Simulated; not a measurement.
# Relaxing Zr2Ir

These are results of DFT PBE, scalar-relativistic, plane waves, PAW, not measurements.

The start is a database structure of Zr2Ir, space group I4/mcm (No. 140).

Input of the last, converged step (default PAW datasets):

```yaml
crystal:
  lattice:
    - [-3.25088755, 3.25088755, 2.89683748]
    - [3.25088755, -3.25088755, 2.89683748]
    - [3.25088755, 3.25088755, -2.89683748]
  atoms:
    - { symbol: Zr, position: [0.67397406, 0.17397406, 0.84794812] }
    - { symbol: Zr, position: [0.32602594, 0.82602594, 0.15205188] }
    - { symbol: Zr, position: [0.82602594, 0.67397406, 0.5] }
    - { symbol: Zr, position: [0.17397406, 0.32602594, 0.5] }
    - { symbol: Ir, position: [0.75, 0.75, 0.0] }
    - { symbol: Ir, position: [0.25, 0.25, 0.0] }
basis:
  ecutwfc: 420
kpoints:
  mp_grid: { grid: [10, 10, 10] }
hamiltonian:
  xc: pbe
scf:
  occupations: { method: gaussian, width: 0.1 }
output:
  forces: true
  stress: true
  eigenvalues: true
relax:
  adjacent_minimum: "off"
  f_tol: 0.01
  max_steps: 80
  cell: { stress_tol: 0.05 }
```

Launched as:

```bash
dft run input.yaml --threads 1 --pin off --max-ram 2560MiB --backend cpu --events-out ev --progress --plain --runs-dir out
```

It took 100 s on 1 thread of Intel(R) Xeon(R) 6975P-C (Granite Rapids) (shared host), peak memory 0.75 GiB.

End of the output:

```
SCF converged after 8 iterations
Free energy (F): -40610.040281 eV
Harris-Foulkes:  -40610.040281 eV  (|F-HF|=0.00e0)
Internal energy: -40610.002403 eV  (E = F + TS)
E sigma→0 (E₀):  -40610.021342 eV
Entropy (-TS):   -0.037878 eV (-6.313 meV/atom)
Fermi energy:    16.375236 eV
--- Per-component energies (eV) ---
  E_band       = -738.666455
  E_kinetic    = 2575.582597
  E_local      = -6021.858993  (includes V_loc(G=0)·N_el)
  E_nonlocal   = 465.285304
  E_hartree    = 2196.260496
  E_xc         = -1183.287933
  E_vxc        = -1364.754355  (∫ρ·V_xc dr)
  E_paw        = -30262.589895  (= ΣΔE_a)
  E_vpaw       = -785.442218  (= ΣTr[D̂ρ^β])
  E_aug_tail   = 0.000219  (compensation charges beyond the density's cutoff)
  E_ewald      = -8379.394197
  E_smearing   = -0.037878  (= −TS)
  E_closure    = 0.000000  (closes the sum)
  Σ components = -40610.040281   (vs F -40610.040281, Δ=0.00e0)
--- Forces (eV/Å), atoms counted from 1 ---
  atom   1  Zr    -0.00027924    -0.00027924     0.00000000
  atom   2  Zr     0.00027924     0.00027924     0.00000000
  atom   3  Zr    -0.00027924     0.00027924     0.00000000
  atom   4  Zr     0.00027924    -0.00027924     0.00000000
  atom   5  Ir     0.00000000     0.00000000     0.00000000
  atom   6  Ir     0.00000000     0.00000000     0.00000000
  max |Σ_I F_I| component: 7.59e-19 eV/Å
--- Stress (GPa, compression-positive) ---
        0.005862       0.000000       0.000000
        0.000000       0.005862       0.000000
        0.000000       0.000000       0.027557
  P = ⅓ Tr σ = 0.0131 GPa (0.131 kbar)
--- Relaxed structure (5 steps of the walk, 4 accepted, 1 SCFs on fresh bases) ---
  F+E_penalty+E_count = -40610.04028070 eV   max|allowed force component| = 2.792e-4 eV/Å   (the final SCF, on the basis selected at the relaxed cell)
  cell:  # Å, volume = 122.3584 Å³
    - [-3.265355, 3.265355, 2.868885]
    - [3.265355, -3.265355, 2.868885]
    - [3.265355, 3.265355, -2.868885]
  atoms:
    - { symbol: Zr, position: [0.670745, 0.170745, 0.841489] }
    - { symbol: Zr, position: [0.329255, 0.829255, 0.158511] }
    - { symbol: Zr, position: [0.829255, 0.670745, 0.500000] }
    - { symbol: Zr, position: [0.170745, 0.329255, 0.500000] }
    - { symbol: Ir, position: [0.75, 0.75, 0.000000] }
    - { symbol: Ir, position: [0.250000, 0.250000, 0.000000] }
```

Total energies depend on the potentials used, so only differences within one code and one set of settings carry meaning.

The result has space group I4/mcm (No. 140). Zr has 4 Ir at 2.82 Å, 3 Zr at 3.15–3.22 Å, 4 Zr at 3.43 Å and 4 Zr at 3.63 Å; around Ir lie 8 Zr at 2.82 Å and 2 Ir at 2.87 Å.

Against the elements it lies at -0.68 eV/atom. Energies over the elements count from the elements' standard structures at the same level, with no empirical corrections.

The k mesh leaves about 4 meV/atom of noise in metals. Spin–orbit coupling is left out.

Symmetry constrained the relaxation, so the result can be a saddle point.